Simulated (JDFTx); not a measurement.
NbC (Niobocarbide):

```xyz
2
Lattice="0.0000 2.2346 2.2346 2.2346 0.0000 2.2346 2.2346 2.2346 0.0000" Properties=species:S:1:pos:R:3 pbc="T T T"
Nb    0.0000    0.0000    0.0000
C     2.2346    2.2346    2.2346
```

- Program: JDFTx 1.7.0 (patched build)
- Task: single point
- Functional: PBE
- Potentials or basis: PseudoDojo-SR-PBE-0.5-standard
- Cutoff: 1116 eV
- Density cutoff: 4463 eV
- k mesh: 10 × 10 × 10
- Occupations: fermi-dirac, width 0.05 eV
- Spin: no spin polarisation

On this cell: pressure 3.4 GPa; largest force zero by symmetry; band gap on the k mesh none (metal or under the smearing width).

The same run follows on a disturbed copy (atoms moved at random, drawn with an rms of 0.05 Å):

```
Nb C
1.0
     0.00000    2.23455    2.23455
     2.23455    0.00000    2.23455
     2.23455    2.23455    0.00000
Nb C
1 1
Cartesian
  0.0181 0.0078 -0.0088
  2.2442 2.2279 2.2918
```

**Question.** What changes?

**Answer.** The energy (extrapolated to zero smearing) moves by +13.1 meV/atom; pressure 4.0 GPa; largest force 0.775 eV/Å; band gap on the k mesh none (metal or under the smearing width).

Forces in eV/Å, atoms in the order of the input:
```
Nb  -0.092 -0.159  0.752
C    0.092  0.159 -0.752
```

Stress tensor (GPa, compression positive):
```
 3.42 -0.01  0.00
-0.01  3.48  0.00
 0.00  0.00  5.20
```

Caveats: forces may be off by hundredths of an eV/Å (some runs).

Of two timed runs behind this (PBE single point; inputs of 2 atoms), the shorter took 48 s of wall time and the longer 8.4 min, on one thread of Arm Neoverse V1. Launch command: `jdftx -c 1 -i NbC.in -o NbC.out`. The hosts were shared with other jobs.
